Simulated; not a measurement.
# Structure relaxation of Sr₂AlSbO₆

Method: DFT PBE, scalar-relativistic, plane waves, PAW. Cutoff 420 eV, Γ-centred k mesh, Gaussian smearing, no spin polarisation in the final step.

This is the end of a relaxation of cell and atoms.

```yaml
crystal:
  lattice:
    - [0.00000, 3.92828, 3.92828]
    - [3.92828, 0.00000, 3.92828]
    - [3.92828, 3.92828, 0.00000]
  atoms:
    - { symbol: Sr, position: [0.25000, 0.25000, 0.25000] }
    - { symbol: Sr, position: [0.75000, 0.75000, 0.75000] }
    - { symbol: Al, position: [0.00000, 0.00000, 0.00000] }
    - { symbol: Sb, position: [0.50000, 0.50000, 0.50000] }
    - { symbol: O, position: [0.75396, 0.24604, 0.24604] }
    - { symbol: O, position: [0.24604, 0.75396, 0.75396] }
    - { symbol: O, position: [0.24604, 0.75396, 0.24604] }
    - { symbol: O, position: [0.75396, 0.24604, 0.75396] }
    - { symbol: O, position: [0.24604, 0.24604, 0.75396] }
    - { symbol: O, position: [0.75396, 0.75396, 0.24604] }
```

Energies over the elements count from the elements' standard structures at the same level (O₂ as a molecule), with no empirical corrections.

(1) What space group does it have?

(2) What is its formation energy per atom?

(3) Is it a metal?

Answers

(1) Fm-3m (No. 225). Conventional cell: a = 7.857 Å. Sr has 12 O at 2.78 Å; Al has 6 O at 1.93 Å; Sb is coordinated by 6 O at 2.00 Å; around O lie 1 Al at 1.93 Å and 1 Sb at 2.00 Å.

(2) -2.473 eV/atom.

(3) No, the gap on the 6×6×6 mesh is 1.93 eV.

The final run used a 6×6×6 mesh on its 10-atom cell and 0.02 eV smearing. Spin–orbit coupling is left out.

Cost: 2 runs of about 0.37 core-minutes in all, on Arm Neoverse V1 (shared hosts).